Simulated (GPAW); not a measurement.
Runs of GPAW 26.7.0 on TaRu. It takes space group P4/mmm (No. 123, tetragonal). Conventional cell: a = 3.053 Å, b = 3.053 Å, c = 3.389 Å, α = 90.00°, β = 90.00°, γ = 90.00°. Around Ta (site symmetry 4/mmm) lie 8 Ru at 2.74 Å and 4 Ta at 3.05 Å. Ru (site symmetry 4/mmm) has 8 Ta at 2.74 Å and 4 Ru at 3.05 Å as nearest neighbours. 

| level | potentials or basis | gap on the mesh (eV) | pressure (GPa) |
| --- | --- | --- | --- |
| AM05 | PAW data sets generated in the run's folder for this functional, pw | none | -6.1 |
| SCAN | GPAW PAW data sets (gpaw-data 1.2.1), pw | none | (a) |
| RPBE | the program's PAW data sets (release 1.2.1) made for this functional, pw | none | 7.5 |
| LDA | the program's PAW data sets (release 1.2.1) made for this functional, pw | none | (b) |
| r2SCAN | GPAW PAW data sets (gpaw-data 1.2.1), pw | none | 0.4 |

Alike in all rows: task single point; no spin polarisation; cell as given; k mesh 9 × 9 × 8; cutoff (eV) 600; smearing fermi-dirac 0.05 eV.

Q: Fill in the values left out.

A: (a) -4.8; (b) -10.9.

Caveats: the PAW data sets were made with another functional, which shifts forces and pressure a little (some runs).

A k mesh can miss the band edges, and the runs leave out spin-orbit coupling on Ru, Ta.

A gap of «none» marks a metal or a gap under the smearing width.

Runs at the PBE level aren't shown here.

Wall times with 2 atoms in the input: RPBE single point, 23 s; LDA single point, 25 s; AM05 single point, 26 s; r2SCAN single point, 61 s; SCAN single point, 69 s. They ran on one thread of Intel Xeon 6975P-C (Granite Rapids). This isn't a like-for-like benchmark. The hosts were shared with other jobs, which can slow a run.
